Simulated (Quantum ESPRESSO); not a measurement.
## LuSb: equation of state with PBE

The system is LuSb.

```
CELL_PARAMETERS angstrom
0.00000 3.03933 3.03933
3.03933 0.00000 3.03933
3.03933 3.03933 0.00000
ATOMIC_POSITIONS crystal
Lu 0.00000 0.00000 0.00000
Sb 0.50000 0.50000 0.50000
```

The cell is a database's computed one.

```
Program             : Quantum ESPRESSO 7.5
Task                : equation of state
Functional          : PBE
Potentials or basis : SSSP 1.3 efficiency PBE
Cutoff              : 748 eV
Density cutoff      : 5987 eV
k mesh              : 8 × 8 × 8
Occupations         : fermi-dirac, width 0.05 eV
Spin                : no spin polarisation
```

```yaml
Equilibrium_volume: 28.30 Å³/atom
Bulk_modulus: 62 GPa
Pressure_derivative_of_the_bulk_modulus: 3.9
```

Energy against volume, from the lowest point:
```csv
volume (Å³/atom),energy (meV/atom)
26.391,27.91
26.953,13.27
27.514,4.14
28.076,0.00
28.637,0.40
29.199,4.89
29.760,13.10
```

All runs of the series together: 12 min on 1 thread of Arm Neoverse V2 (shared host).

Spin-orbit coupling is left out, which matters for the levels of Lu, Sb.
